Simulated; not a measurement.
**Na2Te: equation of state with LDA**

Na2Te:

```
Te Na
1.0
     0.00000    3.65700    3.65700
     3.65700    0.00000    3.65700
     3.65700    3.65700    0.00000
Te Na
1 2
Direct
  0.00000 0.00000 0.00000
  0.75000 0.75000 0.75000
  0.25000 0.25000 0.25000
```

```json
{
  "Program": "unnamed code",
  "Task": "equation of state",
  "Functional": "LDA",
  "Potentials or basis": "built-in PAW",
  "Cutoff": "420 eV",
  "Density cutoff": "1680 eV",
  "k mesh": "6 × 6 × 6",
  "Occupations": "fermi-dirac, width 0.05 eV",
  "Spin": "no spin polarisation"
}
```

| Quantity | Value |
| --- | --- |
| Equilibrium volume | 29.98 Å³/atom (rough: see the caveat) |
| Bulk modulus | 23 GPa (rough) |

Energy against volume, from the lowest point:
```csv
volume (Å³/atom),energy (meV/atom)
30.649,0.00
31.301,2.84
31.953,7.27
32.605,13.15
33.257,20.29
33.909,28.57
34.561,37.86
```

All runs of the series together: 7.3 s on 2 threads of AMD EPYC 7R43 64-Core Processor (Zen 3) (shared host).

Caveat: the minimum lies near or beyond the end of the volumes run. The run has no spin-orbit coupling, so splittings on Te are missing.
